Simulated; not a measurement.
# YSb (Fm-3m): further runs

One crystal, YSb, is run at these levels: PBEsol; tasks: single point, equation of state.

Program: an electronic-structure code. These are calculated values, not measurements. Logs are shortened: lines on timing, memory, paths and dates and some standing lists are left out, and cuts for length are marked.

## 1. The crystal as given

The structure is cubic, space group Fm-3m (No. 225). Conventional cell: a = 6.190 Å, b = 6.190 Å, c = 6.190 Å, α = 90.00°, β = 90.00°, γ = 90.00°. Sb (site symmetry m-3m) is surrounded by 6 Y at 3.10 Å. Around Y (site symmetry m-3m) lie 6 Sb at 3.10 Å.

## 2. Single point, PBEsol, 27.87 Å³/atom (volume scaled by 0.94)

File input.yaml:

```yaml
crystal:
  lattice:
    - [0.0, 3.0318190065, 3.0318190065]
    - [3.0318190065, 0.0, 3.0318190065]
    - [3.0318190065, 3.0318190065, 0.0]
  atoms:
    - { symbol: Sb, position: [0.0, 0.0, 0.0] }
    - { symbol: "Y", position: [0.5, 0.5, 0.5] }
kpoints:
  mp_grid: { grid: [8, 8, 8] }
scf:
  occupations: { method: fermi_dirac, width: 0.05 }
hamiltonian:
  xc: pbesol
  pseudopotentials: { kind: all_electron, lapw: { basis_error: 0.001 } }
output:
  forces: true
  stress: true
  eigenvalues: true
```

Potentials or basis: all-electron LAPW, scalar-relativistic.

On the command line:

```
> dft run input.yaml --threads 1 --pin off --max-ram 3072MiB --backend cpu --events-out ev --progress --plain --runs-dir out
```

Log:

```text
Warning: RAYON_NUM_THREADS=1 ignored (pool sized by the plan → 1); use --threads N
LAPW: plane waves up to 7.091 Å⁻¹, error target 1.0e-3 eV per atom; small_component_spin mean_spin; Y in spheres of 1.474 Å, 27 of its electrons in bands, Dirac shells []; Sb in spheres of 1.558 Å, 23 of its electrons in bands, Dirac shells [] (how accurate: hamiltonian.pseudopotentials.lapw.basis_error, Limitations)
Engine: dft, aarch64-unknown-linux-gnu
Pseudopotentials: kind: all_electron
Pseudopotential: Sb, LAPW, valence charge 23, lapw/all_electron/scalar/gaussian/Sb, Koelling and Harmon's equation, gaussian nucleus
Pseudopotential: Y, LAPW, valence charge 27, lapw/all_electron/scalar/gaussian/Y, Koelling and Harmon's equation, gaussian nucleus
Functional definition: PBEsol
  exchange = pbesol_x
  correlation = pbesol_c
Crystal: 2 atoms, lattice volume = 55.737 Å³
Basis set: ecut = 191.55462407361347 eV, 331 PW (Γ), exchange–correlation at level 2
Bands: 30, of which v1, the nominal top of the filled ones, is band 25 counted from 1 (24 counted from 0)
Symmetry: 48 space group operations
Space group: Fm-3m (ITA 225), of the structure as read, at distance tolerance 3.8e-5 Å
k-points: 29 of 512
Non-local potential: Sb, projectors of the file, none
Non-local potential: Y, projectors of the file, none
Initial density: superposition of atomic densities (chi_scale 0.1, normalization cell, long waves kept (reshape's long-wave potential 0.00 eV rms))
Initial wavefunctions: plane waves of lowest kinetic energy (no species holds an atomic orbital)
Functional: x = pbesol(κ = 0.804, μ = 0.12345679012345678), c = pbesol(β = 0.046)
iter 1 solved again at ethr=8.16e-4 eV; its pass at ethr=1.00e-1 eV (dr2=4.08e-1 eV) is discarded
SCF iter   1: F=—  HF=-268360.065238 eV  |F-HF|=—  |Δ(HF+E_count)|=         —  Δρ=1.92e-2  dr2=4.08e-1  ethr=8.16e-4  ⟨swp⟩=2.4  Hψ=5213  notcnv=0
preconditioner: auto → none  [insulator: Δε(μ)=0.305 eV  Ē_g=7.337 eV  σ=0.050 eV  W_gap=0.59  n_scr=14 (ndim 8)  ℏωp=14.1 eV  f_vac=0.000  D(μ)=0.31/eV (n_scr^D=0)  ε∞_Penn≈4.7]
iter 2 solved again at ethr=2.51e-5 eV; its pass at ethr=8.16e-4 eV (dr2=1.25e-2 eV) is discarded
SCF iter   2: F=—  HF=-268359.966290 eV  |F-HF|=—  |Δ(HF+E_count)|=   9.89e-2  Δρ=5.46e-3  dr2=1.26e-2  ethr=2.51e-5  ⟨swp⟩=2.0  Hψ=4555  notcnv=0
SCF iter   3: F=—  HF=-268359.963291 eV  |F-HF|=—  |Δ(HF+E_count)|=         —  Δρ=3.36e-3  dr2=9.13e-3  ethr=2.51e-5  ⟨swp⟩=2.0  Hψ=2670  notcnv=0
the basis was enlarged: its passes take 101.3 KiB over the memory plan, 1 of 1 planned eigensolver slots
SCF iter   4: F=—  HF=-268359.963700 eV  |F-HF|=—  |Δ(HF+E_count)|=   4.09e-4  Δρ=4.08e-4  dr2=4.89e-5  ethr=1.83e-5  ⟨swp⟩=2.0  Hψ=2640  notcnv=0
SCF iter   5: F=—  HF=-268359.963662 eV  |F-HF|=—  |Δ(HF+E_count)|=   3.83e-5  Δρ=6.15e-5  dr2=1.03e-6  ethr=9.77e-8  ⟨swp⟩=3.0  Hψ=2708  notcnv=0
SCF iter   6: F=—  HF=-268359.963663 eV  |F-HF|=—  |Δ(HF+E_count)|=   1.72e-6  Δρ=1.24e-5  dr2=6.19e-8  ethr=2.07e-9  ⟨swp⟩=3.0  Hψ=2724  notcnv=0
SCF iter   7: F=-268359.963663 eV  HF=-268359.963663 eV  |F-HF|=2.04e-9  |Δ(HF+E_count)|=   7.05e-8  Δρ=1.68e-6  dr2=1.18e-9  ethr=1.24e-10  ⟨swp⟩=3.0  Hψ=2719  notcnv=0
SCF 1 converged in 7 iterations: F = -268359.963663 eV  dr2 = 1.18e-9
SCF converged after 7 iterations
Free energy (F): -268359.963663 eV
Harris-Foulkes:  -268359.963663 eV  (|F-HF|=2.04e-9)
Internal energy: -268359.960493 eV  (E = F + TS)
E sigma→0 (E₀):  -268359.962078 eV
Entropy (-TS):   -0.003170 eV (-1.585 meV/atom)
Fermi energy:    12.980498 eV
--- Per-component energies (eV) ---
  E_band       = -3884.035960
  E_kinetic    = 280716.629662
  E_xc         = -7499.244247
  E_electrostatic = -541577.345909  (all electrons and nuclei)
  E_smearing   = -0.003170  (= −TS)
  E_closure    = 0.000000  (closes the sum)
  E_atoms      = -268348.044920  (free atoms, spherical and without spin; not in F)
  Σ components = -268359.963663   (vs F -268359.963663, Δ=0.00e0)
  Basis errors (estimates in eV, not in F): energy 3.1e-4 per atom: plane waves 2.7e-4 (1.5e-4 summed), levels above the bands 5.1e-41, relativity 8.3e-9, radial functions 4.5e-5, core shells 4.9e-7; eigenvalues (radial functions only) 1.6e-6; not estimated: angular momenta, meshes, grids; target (lapw.basis_error) 1.0e-3; muffin-tin radii Y 1.474 Å, Sb 1.558 Å
--- Forces (eV/Å), atoms counted from 1 ---
  atom   1  Sb    -0.00000000     0.00000000     0.00000000
  atom   2  Y      0.00000000     0.00000000    -0.00000000
  max |Σ_I F_I| component: 4.60e-31 eV/Å
--- Stress (GPa, compression-positive) ---
        1.866918      -0.000000      -0.000000
       -0.000000       1.866918       0.000000
       -0.000000       0.000000       1.866918
  P = ⅓ Tr σ = 1.8669 GPa (18.669 kbar)
--- Band table (eV; the first three rows and the last of 29) ---
  k-point 0: bands = ["-267.7835", "-267.7835", "-267.7835", "-132.6591", "-132.6591", "-132.6591", "-132.6474", "-132.6474", "-129.9825", "-83.0097", "-83.0097", "-83.0097", "-29.5551", "-14.9751", "-14.9751", "-14.9361", "-14.9361", "-14.9361", "-9.5646", "-9.5646", "-9.5646", "2.8877", "13.8397", "13.8397", "13.8397", "14.0594", "14.0594", "14.0594", "14.7679", "14.7679"]
  k-point 1: bands = ["-267.7835", "-267.7835", "-267.7835", "-132.6591", "-132.6591", "-132.6591", "-132.6474", "-132.6474", "-129.9825", "-83.0097", "-83.0097", "-83.0097", "-29.5541", "-14.9765", "-14.9765", "-14.9360", "-14.9356", "-14.9356", "-9.5848", "-9.5627", "-9.5627", "3.0676", "12.3502", "12.8546", "12.8546", "14.3417", "14.3417", "14.6206", "15.9292", "15.9292"]
  k-point 2: bands = ["-267.7835", "-267.7835", "-267.7835", "-132.6591", "-132.6591", "-132.6591", "-132.6474", "-132.6474", "-129.9825", "-83.0097", "-83.0097", "-83.0097", "-29.5515", "-14.9800", "-14.9800", "-14.9358", "-14.9342", "-14.9342", "-9.6331", "-9.5581", "-9.5581", "3.5600", "10.5948", "11.9041", "11.9041", "14.8712", "14.8712", "14.8853", "17.6358", "17.6358"]
  k-point 28: bands = ["-267.7835", "-267.7835", "-267.7835", "-132.6591", "-132.6591", "-132.6591", "-132.6474", "-132.6474", "-129.9825", "-83.0097", "-83.0097", "-83.0097", "-29.5463", "-14.9798", "-14.9715", "-14.9338", "-14.9338", "-14.9286", "-9.6405", "-9.6405", "-9.5978", "4.3891", "10.4840", "10.4840", "10.6686", "15.4143", "15.4143", "15.9748", "16.7668", "17.3239"]
```

It took 8.8 s on 1 thread of Arm Neoverse V1, shared host; peak memory 0.29 GiB.

Results:

| Item | Value |
| --- | --- |
| Free energy | -268359.9637 eV |
| Pressure | 1.9 GPa |
| Band gap on the k mesh | none (metal or under the smearing width) |

## 3. Single point, PBEsol, 28.46 Å³/atom (volume scaled by 0.96)

input.yaml: that of step 2 with these lines changed.

```diff
@@ -2,5 +2,5 @@
   lattice:
-    - [0.0, 3.0318190065, 3.0318190065]
-    - [3.0318190065, 0.0, 3.0318190065]
-    - [3.0318190065, 3.0318190065, 0.0]
+    - [0.0, 3.053170548, 3.053170548]
+    - [3.053170548, 0.0, 3.053170548]
+    - [3.053170548, 3.053170548, 0.0]
   atoms:
```

Potentials or basis: all-electron LAPW, scalar-relativistic.

On the command line:

```
> dft run input.yaml --threads 1 --pin off --max-ram 3072MiB --backend cpu --events-out ev --progress --plain --runs-dir out
```

Wall time 8.8 s (1 thread of Arm Neoverse V1, shared host); peak memory 0.3 GiB.

It converged, with:

* Free energy: -268359.9719 eV
* Pressure: 0.4 GPa
* Band gap on the k mesh: none (metal or under the smearing width)

## 4. Single point, PBEsol, 29.05 Å³/atom (volume scaled by 0.98)

input.yaml: that of step 3 with these lines changed.

```diff
@@ -2,5 +2,5 @@
   lattice:
-    - [0.0, 3.053170548, 3.053170548]
-    - [3.053170548, 0.0, 3.053170548]
-    - [3.053170548, 3.053170548, 0.0]
+    - [0.0, 3.074227562, 3.074227562]
+    - [3.074227562, 0.0, 3.074227562]
+    - [3.074227562, 3.074227562, 0.0]
   atoms:
```

On the command line:

```
> dft run input.yaml --threads 1 --pin off --max-ram 3072MiB --backend cpu --events-out ev --progress --plain --runs-dir out
```

Run time: 8.8 s. Hardware: 1 thread of Arm Neoverse V1, shared host; peak memory 0.3 GiB.

Results (log left out):

| Quantity | Value |
| --- | --- |
| Free energy | -268359.9698 eV |
| Pressure | -0.9 GPa |
| Band gap on the k mesh | none (metal or under the smearing width) |

## 5. Single point, PBEsol, 29.65 Å³/atom

input.yaml: that of step 4 with these lines changed.

```diff
@@ -2,5 +2,5 @@
   lattice:
-    - [0.0, 3.074227562, 3.074227562]
-    - [3.074227562, 0.0, 3.074227562]
-    - [3.074227562, 3.074227562, 0.0]
+    - [0.0, 3.095, 3.095]
+    - [3.095, 0.0, 3.095]
+    - [3.095, 3.095, 0.0]
   atoms:
```

On the command line:

```
> dft run input.yaml --threads 1 --pin off --max-ram 3072MiB --backend cpu --events-out ev --progress --plain --runs-dir out
```

It took 8.9 s on 1 thread of Arm Neoverse V1, shared host; peak memory 0.29 GiB.

The run converged. Its results:

- Free energy: -268359.9584 eV
- Pressure: -2.1 GPa
- Band gap on the k mesh: none (metal or under the smearing width)

## 6. Single point, PBEsol, 30.24 Å³/atom (volume scaled by 1.02)

input.yaml: that of step 5 with these lines changed.

```diff
@@ -2,5 +2,5 @@
   lattice:
-    - [0.0, 3.095, 3.095]
-    - [3.095, 0.0, 3.095]
-    - [3.095, 3.095, 0.0]
+    - [0.0, 3.1154972861, 3.1154972861]
+    - [3.1154972861, 0.0, 3.1154972861]
+    - [3.1154972861, 3.1154972861, 0.0]
   atoms:
```

Potentials or basis: all-electron LAPW, scalar-relativistic.

On the command line:

```
> dft run input.yaml --threads 1 --pin off --max-ram 3072MiB --backend cpu --events-out ev --progress --plain --runs-dir out
```

Run time: 8.8 s. Hardware: 1 thread of Arm Neoverse V1, shared host; peak memory 0.3 GiB.

It converged, with:

```
Free energy            : -268359.9385 eV
Pressure               : -3.2 GPa
Band gap on the k mesh : none (metal or under the smearing width)
```

## 7. Single point, PBEsol, 30.83 Å³/atom (volume scaled by 1.04)

input.yaml: that of step 6 with these lines changed.

```diff
@@ -2,5 +2,5 @@
   lattice:
-    - [0.0, 3.1154972861, 3.1154972861]
-    - [3.1154972861, 0.0, 3.1154972861]
-    - [3.1154972861, 3.1154972861, 0.0]
+    - [0.0, 3.1357283548, 3.1357283548]
+    - [3.1357283548, 0.0, 3.1357283548]
+    - [3.1357283548, 3.1357283548, 0.0]
   atoms:
```

On the command line:

```
> dft run input.yaml --threads 1 --pin off --max-ram 3072MiB --backend cpu --events-out ev --progress --plain --runs-dir out
```

It took 9.4 s on 1 thread of Arm Neoverse V1, shared host; peak memory 0.3 GiB.

The run converged. Its results:

| Property | Result |
| --- | --- |
| Free energy | -268359.9110 eV |
| Pressure | -4.2 GPa |
| Band gap on the k mesh | none (metal or under the smearing width) |

## 8. Single point, PBEsol, 31.43 Å³/atom (volume scaled by 1.06)

input.yaml: that of step 7 with these lines changed.

```diff
@@ -2,5 +2,5 @@
   lattice:
-    - [0.0, 3.1357283548, 3.1357283548]
-    - [3.1357283548, 0.0, 3.1357283548]
-    - [3.1357283548, 3.1357283548, 0.0]
+    - [0.0, 3.1557016854, 3.1557016854]
+    - [3.1557016854, 0.0, 3.1557016854]
+    - [3.1557016854, 3.1557016854, 0.0]
   atoms:
```

On the command line:

```
> dft run input.yaml --threads 1 --pin off --max-ram 3072MiB --backend cpu --events-out ev --progress --plain --runs-dir out
```

Wall time 8.5 s (1 thread of Arm Neoverse V1, shared host); peak memory 0.28 GiB.

The run converged. Its results:

| Quantity | Value |
| --- | --- |
| Free energy | -268359.8767 eV |
| Pressure | -5.1 GPa |
| Band gap on the k mesh | none (metal or under the smearing width) |

## 9. Equation of state, PBEsol

Potentials or basis: all-electron LAPW, scalar-relativistic.

This step only gathers the single runs of the series.

Results:

```
Equilibrium volume                      : 28.63 Å³/atom
Bulk modulus                            : 66 GPa
Pressure derivative of the bulk modulus : 4.0
```

Energy against volume, from the lowest point:
| volume (Å³/atom) | energy (meV/atom) |
| --- | --- |
| 27.868 | 4.14 |
| 28.461 | 0.00 |
| 29.054 | 1.05 |
| 29.647 | 6.77 |
| 30.240 | 16.71 |
| 30.833 | 30.47 |
| 31.426 | 47.63 |
